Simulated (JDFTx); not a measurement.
# SiC (Moissanite 3C) (F-43m) in JDFTx: further runs

The runs below take SiC (Moissanite 3C) through band structure, with LDA, PBEsol, r2SCAN.

Everything below comes from runs of JDFTx 1.7.0 (patched build). Logs are shortened: lines on timing, memory, paths and dates and some standing lists are left out, and cuts for length are marked. The log counts tension as positive stress, the text compression.

**What was measured.**

“Insight into the structural, elastic and electronic properties of a new orthorhombic 6O-SiC polytype”, 2020, pmc:7200658 quotes, for a bulk crystal of SiC: band gap 2.4 eV (indirect).

The runs below are set against these values where they give the same quantity.

### 1 The structure

Symmetry: F-43m, No. 216, cubic system. Conventional cell: a = 4.358 Å, b = 4.358 Å, c = 4.358 Å, α = 90.00°, β = 90.00°, γ = 90.00°. Si (site symmetry -43m) has 4 C at 1.89 Å as nearest neighbours. Around C (site symmetry -43m) lie 4 Si at 1.89 Å.

### 2 Band structure, LDA

Input file bands.in:

```
lattice Face-Centered Cubic 8.2354264511
coords-type Lattice
ion Si     0.0000000000     0.0000000000     0.0000000000 1
ion C      0.7500000000     0.7500000000     0.7500000000 1

ion-species pseudo/Si.upf
ion-species pseudo/C.upf
elec-cutoff 41 328
elec-ex-corr lda-PW
elec-smearing Fermi 0.0018374661
elec-n-bands 9
electronic-minimize nIterations 30 energyDiffThreshold 1e-06
davidson-band-ratio 1.3
forces-output-coords Cartesian
include path.kpoints
symmetries none
fix-electron-density run.$VAR

dump-name bands.$VAR
dump End Ecomponents EigStats BandEigs Kpoints Forces
```

Input file path.kpoints:

```
kpoint +0.0000000000 +0.0000000000 +0.0000000000 0.020000000000
kpoint +0.0714285714 +0.0000000000 +0.0714285714 0.020000000000
kpoint +0.1428571429 +0.0000000000 +0.1428571429 0.020000000000
kpoint +0.2142857143 +0.0000000000 +0.2142857143 0.020000000000
kpoint +0.2857142857 +0.0000000000 +0.2857142857 0.020000000000
kpoint +0.3571428571 +0.0000000000 +0.3571428571 0.020000000000
kpoint +0.4285714286 +0.0000000000 +0.4285714286 0.020000000000
kpoint +0.5000000000 +0.0000000000 +0.5000000000 0.020000000000
kpoint +0.5000000000 +0.0833333333 +0.5833333333 0.020000000000
kpoint +0.5000000000 +0.1666666667 +0.6666666667 0.020000000000
kpoint +0.5000000000 +0.2500000000 +0.7500000000 0.020000000000
kpoint +0.4375000000 +0.3125000000 +0.7500000000 0.020000000000
kpoint +0.3750000000 +0.3750000000 +0.7500000000 0.020000000000
kpoint +0.3281250000 +0.3281250000 +0.6562500000 0.020000000000
kpoint +0.2812500000 +0.2812500000 +0.5625000000 0.020000000000
kpoint +0.2343750000 +0.2343750000 +0.4687500000 0.020000000000
kpoint +0.1875000000 +0.1875000000 +0.3750000000 0.020000000000
kpoint +0.1406250000 +0.1406250000 +0.2812500000 0.020000000000
kpoint +0.0937500000 +0.0937500000 +0.1875000000 0.020000000000
kpoint +0.0468750000 +0.0468750000 +0.0937500000 0.020000000000
kpoint +0.0000000000 +0.0000000000 +0.0000000000 0.020000000000
kpoint +0.0833333333 +0.0833333333 +0.0833333333 0.020000000000
kpoint +0.1666666667 +0.1666666667 +0.1666666667 0.020000000000
kpoint +0.2500000000 +0.2500000000 +0.2500000000 0.020000000000
kpoint +0.3333333333 +0.3333333333 +0.3333333333 0.020000000000
kpoint +0.4166666667 +0.4166666667 +0.4166666667 0.020000000000
kpoint +0.5000000000 +0.5000000000 +0.5000000000 0.020000000000
kpoint +0.5250000000 +0.4500000000 +0.5250000000 0.020000000000
kpoint +0.5500000000 +0.4000000000 +0.5500000000 0.020000000000
kpoint +0.5750000000 +0.3500000000 +0.5750000000 0.020000000000
kpoint +0.6000000000 +0.3000000000 +0.6000000000 0.020000000000
kpoint +0.6250000000 +0.2500000000 +0.6250000000 0.020000000000
kpoint +0.5625000000 +0.2500000000 +0.6875000000 0.020000000000
kpoint +0.5000000000 +0.2500000000 +0.7500000000 0.020000000000
kpoint +0.5000000000 +0.2916666667 +0.7083333333 0.020000000000
kpoint +0.5000000000 +0.3333333333 +0.6666666667 0.020000000000
kpoint +0.5000000000 +0.3750000000 +0.6250000000 0.020000000000
kpoint +0.5000000000 +0.4166666667 +0.5833333333 0.020000000000
kpoint +0.5000000000 +0.4583333333 +0.5416666667 0.020000000000
kpoint +0.5000000000 +0.5000000000 +0.5000000000 0.020000000000
kpoint +0.4791666667 +0.4791666667 +0.5416666667 0.020000000000
kpoint +0.4583333333 +0.4583333333 +0.5833333333 0.020000000000
kpoint +0.4375000000 +0.4375000000 +0.6250000000 0.020000000000
kpoint +0.4166666667 +0.4166666667 +0.6666666667 0.020000000000
kpoint +0.3958333333 +0.3958333333 +0.7083333333 0.020000000000
kpoint +0.3750000000 +0.3750000000 +0.7500000000 0.020000000000
kpoint +0.6250000000 +0.2500000000 +0.6250000000 0.020000000000
kpoint +0.5833333333 +0.1666666667 +0.5833333333 0.020000000000
kpoint +0.5416666667 +0.0833333333 +0.5416666667 0.020000000000
kpoint +0.5000000000 +0.0000000000 +0.5000000000 0.020000000000
```

Potentials or basis: PseudoDojo-SR-LDA-0.4.1-standard with smoothed tails.

Run with:

```
$ jdftx -c 1 -i bands.in -o bands.out
```

Output:

```text
*************** JDFTx 1.7.0 (patched build) ***************

Input parsed successfully to the following command list (including defaults):
[... the input with its defaults ...]

---------- Initializing the Grid ----------
R =
[            0      4.11771      4.11771  ]
[      4.11771            0      4.11771  ]
[      4.11771      4.11771            0  ]
unit cell volume = 139.636
G =
[  -0.762946   0.762946   0.762946  ]
[   0.762946  -0.762946   0.762946  ]
[   0.762946   0.762946  -0.762946  ]
Minimum fftbox size, Smin = [  48  48  48  ]
Chosen fftbox size, S = [  48  48  48  ]

---------- Initializing tighter grid for wavefunction operations ----------
R =
[            0      4.11771      4.11771  ]
[      4.11771            0      4.11771  ]
[      4.11771      4.11771            0  ]
unit cell volume = 139.636
G =
[  -0.762946   0.762946   0.762946  ]
[   0.762946  -0.762946   0.762946  ]
[   0.762946   0.762946  -0.762946  ]
Minimum fftbox size, Smin = [  36  36  36  ]
Chosen fftbox size, S = [  36  36  36  ]

---------- Exchange Correlation functional ----------
Initalized Slater LDA exchange.
Initalized Perdew-Wang LDA correlation.

---------- Setting up pseudopotentials ----------
Width of ionic core gaussian charges (only for fluid interactions / plotting) set to 0

Reading pseudopotential file 'pseudo/Si.upf':
  'Si' pseudopotential, 'SLA  PW   NOGX NOGC' functional
  Generated using ONCVPSP code by D. R. Hamann
  4 valence electrons, 2 orbitals, 6 projectors, 1001 radial grid points, with lMax = 2
    3S    l: 0   occupation:  2.0   eigenvalue: -0.399800
    3P    l: 1   occupation:  2.0   eigenvalue: -0.152981
  Core radius for overlap checks: 1.86 bohrs.

Reading pseudopotential file 'pseudo/C.upf':
  'C' pseudopotential, 'SLA  PW   NOGX NOGC' functional
  Generated using ONCVPSP code by D. R. Hamann
  4 valence electrons, 2 orbitals, 4 projectors, 1001 radial grid points, with lMax = 1
    2S    l: 0   occupation:  2.0   eigenvalue: -0.501235
    2P    l: 1   occupation:  2.0   eigenvalue: -0.199029
  Core radius for overlap checks: 1.21 bohrs.

Initialized 2 species with 2 total atoms.

Folded 50 k-points by 1x1x1 to 50 k-points.

---------- Setting up k-points, bands, fillings ----------
No reducable k-points.
Computing the number of bands and number of electrons
Calculating initial fillings.
nElectrons:   8.000000   nBands: 9   nStates: 50

----- Setting up reduced wavefunction bases (one per k-point) -----
average nbasis = 1752.960 , ideal nbasis = 1750.927

---------- Setting up ewald sum ----------
Optimum gaussian width for ewald sums = 1.870194 bohr.
Real space sum over 1331 unit cells with max indices [  5  5  5  ]
Reciprocal space sum over 2197 terms with max indices [  6  6  6  ]

---------- Allocating electronic variables ----------
Reading n from file 'run.n' ... done
Initializing wave functions:  linear combination of atomic orbitals
Note: number of bands (9) exceeds available atomic orbitals (8)

----------- Band structure minimization -------------
Minimization will be done independently for each quantum number.

---- Minimization of quantum number:     0  [ +0.0000000 +0.0000000 +0.0000000 ]  0.040000000 ----
BandDavidson: Iter:   0  Eband: +0.200558053659943
BandDavidson: Iter:   1  Eband: +0.167261799962141  dEband: -3.329625e-02
BandDavidson: Iter:   2  Eband: +0.165160176790440  dEband: -2.101623e-03
BandDavidson: Iter:   3  Eband: +0.164811106668826  dEband: -3.490701e-04
[... 751 lines of inner loops ...]
BandDavidson: Iter:   9  Eband: +0.156608358867189  dEband: -8.236081e-07
BandDavidson: Converged (dEband<1.000000e-06)
BandMinimize: None of the convergence criteria satisfied for 1 of 50 quantum numbers.
	FillingsUpdate:  mu: +0.365638014  nElectrons: 8.000000

Dumping 'bands.eigStats' ...
	eMin: -0.223117 at state 20 ( [ +0.000000 +0.000000 +0.000000 ] spin 0 )
	HOMO: +0.340025 at state 0 ( [ +0.000000 +0.000000 +0.000000 ] spin 0 )
	mu  : +0.365638
	LUMO: +0.388860 at state 7 ( [ +0.500000 +0.000000 +0.500000 ] spin 0 )
	eMax: +0.925468 at state 26 ( [ +0.500000 +0.500000 +0.500000 ] spin 0 )
	HOMO-LUMO gap: +0.048835
	Optical gap  : +0.166355 at state 7 ( [ +0.500000 +0.000000 +0.500000 ] spin 0 )
WARNING: the last solve of the electrons (or of bands or displaced states from it) ended unconverged.
Done!
[note: mu, HOMO and LUMO in a band run belong to the points of the path alone and aren't those of the crystal]
```

Wall time 9.6 s (1 thread of AMD EPYC 7R43 (Zen 3), shared host); peak memory 0.09 GiB.

Results:

```yaml
Band_gap_along_the_path: 1.33 eV, indirect (least direct gap 4.53 eV)
```

Levels at the corners of the path, in eV from the valence-band top:
| point | band 1 | band 2 | band 3 | band 4 | band 5 |
| --- | --- | --- | --- | --- | --- |
| Γ | -15.32 | 0.00 | 0.00 | 0.00 | 6.29 |
| X | -10.22 | -7.82 | -3.20 | -3.20 | 1.33 |
| W | -9.98 | -7.04 | -5.02 | -4.71 | 5.15 |
| K | -10.22 | -7.29 | -5.57 | -2.61 | 3.05 |
| Γ | -15.32 | 0.00 | 0.00 | 0.00 | 6.29 |
| L | -11.71 | -8.56 | -1.06 | -1.06 | 5.39 |
| U | -10.22 | -7.29 | -5.57 | -2.61 | 3.05 |
| W | -9.98 | -7.04 | -5.02 | -4.71 | 5.15 |
| L | -11.71 | -8.56 | -1.06 | -1.06 | 5.39 |
| K | -10.22 | -7.29 | -5.57 | -2.61 | 3.05 |
| U | -10.22 | -7.29 | -5.57 | -2.61 | 3.05 |
| X | -10.22 | -7.82 | -3.20 | -3.20 | 1.33 |

Caveat: the top bands aren't converged at some points of the path.

### 3 Band structure, PBEsol

Input file bands.in:

```
lattice \
    0.0000000000     4.1177132256     4.1177132256 \
    4.1177132256     0.0000000000     4.1177132256 \
    4.1177132256     4.1177132256     0.0000000000
coords-type Cartesian
ion Si     0.0000000000     0.0000000000     0.0000000000 1
ion C      6.1765698383     6.1765698383     6.1765698383 1

ion-species pseudo/Si.upf
ion-species pseudo/C.upf
elec-cutoff 41 328
elec-ex-corr gga-PBEsol
elec-smearing Fermi 0.0018374661
elec-n-bands 9
electronic-minimize nIterations 30 energyDiffThreshold 1e-06
davidson-band-ratio 1.3
forces-output-coords Cartesian
include path.kpoints
symmetries none
fix-electron-density run.$VAR

dump-name bands.$VAR
dump End Ecomponents EigStats BandEigs Kpoints Forces
```

path.kpoints is that of step 2.

Potentials or basis: PseudoDojo-SR-PBEsol-0.4.1-standard with smoothed tails.

Run with:

```
$ jdftx -c 1 -i bands.in -o bands.out
```

It took 9.8 s on 1 thread of AMD EPYC 7R43 (Zen 3), shared host; peak memory 0.1 GiB.

It converged, with:

| Item | Value |
| --- | --- |
| Band gap along the path | 1.24 eV, indirect (least direct gap 4.46 eV) |

Levels at the corners of the path, in eV from the valence-band top:
| point | band 2 | band 3 | band 4 | band 5 |
| --- | --- | --- | --- | --- |
| Γ | 0.00 | 0.00 | 0.00 | 6.17 |
| X | -7.84 | -3.22 | -3.22 | 1.24 |
| W | -7.05 | -5.06 | -4.75 | 5.12 |
| K | -7.31 | -5.62 | -2.62 | 3.00 |
| Γ | 0.00 | 0.00 | 0.00 | 6.17 |
| L | -8.61 | -1.06 | -1.06 | 5.36 |
| U | -7.31 | -5.62 | -2.62 | 3.00 |
| W | -7.05 | -5.06 | -4.75 | 5.12 |
| L | -8.61 | -1.06 | -1.06 | 5.36 |
| K | -7.31 | -5.62 | -2.62 | 3.00 |
| U | -7.31 | -5.62 | -2.62 | 3.00 |
| X | -7.84 | -3.22 | -3.22 | 1.24 |

Caveat: the top bands aren't converged at some points of the path.

### 4 Band structure, r2SCAN

Input file bands.in:

```
lattice \
    0.0000000000     2.1790000000     2.1790000000 \
    2.1790000000     0.0000000000     2.1790000000 \
    2.1790000000     2.1790000000     0.0000000000
latt-scale 1.889726124626 1.889726124626 1.889726124626
coords-type Lattice
ion Si     0.0000000000     0.0000000000     0.0000000000 1
ion C      0.7500000000     0.7500000000     0.7500000000 1

ion-species pseudo/Si.upf
ion-species pseudo/C.upf
elec-cutoff 50 400
elec-ex-corr mgga-x-r2scan mgga-c-r2scan
elec-smearing Fermi 0.0018374661
elec-n-bands 9
electronic-minimize nIterations 30 energyDiffThreshold 1e-06
davidson-band-ratio 1.3
forces-output-coords Cartesian
include path.kpoints
symmetries none
fix-electron-density run.$VAR

dump-name bands.$VAR
dump End Ecomponents EigStats BandEigs Kpoints Forces
```

path.kpoints is that of step 3.

Potentials or basis: SG15-PBE-1.2 with smoothed tails.

Run with:

```
$ jdftx -c 1 -i bands.in -o bands.out
```

It took 30 s on 1 thread of AMD EPYC 7R43 (Zen 3), shared host; peak memory 0.1 GiB.

It converged, with:

```yaml
Band_gap_along_the_path: 1.72 eV, indirect (least direct gap 5.08 eV)
```

Levels at the corners of the path, in eV from the valence-band top:
```
point  band 1  band 2  band 3  band 4  band 5  band 6  band 7
    Γ  -16.32    0.00    0.00    0.00    6.59    7.81    7.81
    X  -11.22   -8.17   -3.35   -3.35    1.72    4.73   15.16
    W  -11.01   -7.38   -5.19   -4.83    5.76   10.10   10.10
    K  -11.23   -7.63   -5.74   -2.73    3.53    8.36   12.75
    Γ  -16.32    0.00    0.00    0.00    6.59    7.81    7.81
    L  -12.70   -8.89   -1.12   -1.12    5.81    7.77    7.77
    U  -11.23   -7.63   -5.74   -2.73    3.53    8.36   12.75
    W  -11.01   -7.38   -5.19   -4.83    5.76   10.10   10.10
    L  -12.70   -8.89   -1.12   -1.12    5.81    7.77    7.77
    K  -11.23   -7.63   -5.74   -2.73    3.53    8.36   12.75
    U  -11.23   -7.63   -5.74   -2.73    3.53    8.36   12.75
    X  -11.22   -8.17   -3.35   -3.35    1.72    4.73   15.16
```

### 5 Against experiment

Step 2. Measured gap of SiC: 2.4 eV (indirect; quoted in “Insight into the structural, elastic and electronic properties of a new orthorhombic 6O-SiC polytype”, 2020, pmc:7200658). This calculation gives 1.33 eV (-1.07 eV). The value is that of LDA, without temperature or zero-point motion. Semilocal functionals fall short of measured gaps as a rule.

Step 3. Measured gap of SiC: 2.4 eV (indirect; quoted in “Insight into the structural, elastic and electronic properties of a new orthorhombic 6O-SiC polytype”, 2020, pmc:7200658). This calculation gives 1.24 eV (-1.16 eV). The value is that of PBEsol, without temperature or zero-point motion. Semilocal functionals fall short of measured gaps as a rule.

Step 4. A measured gap of SiC is 2.4 eV (indirect; quoted in “Insight into the structural, elastic and electronic properties of a new orthorhombic 6O-SiC polytype”, 2020, pmc:7200658); the calculated 1.72 eV misses it by -0.68 eV. The value is that of r2SCAN, without temperature or zero-point motion.
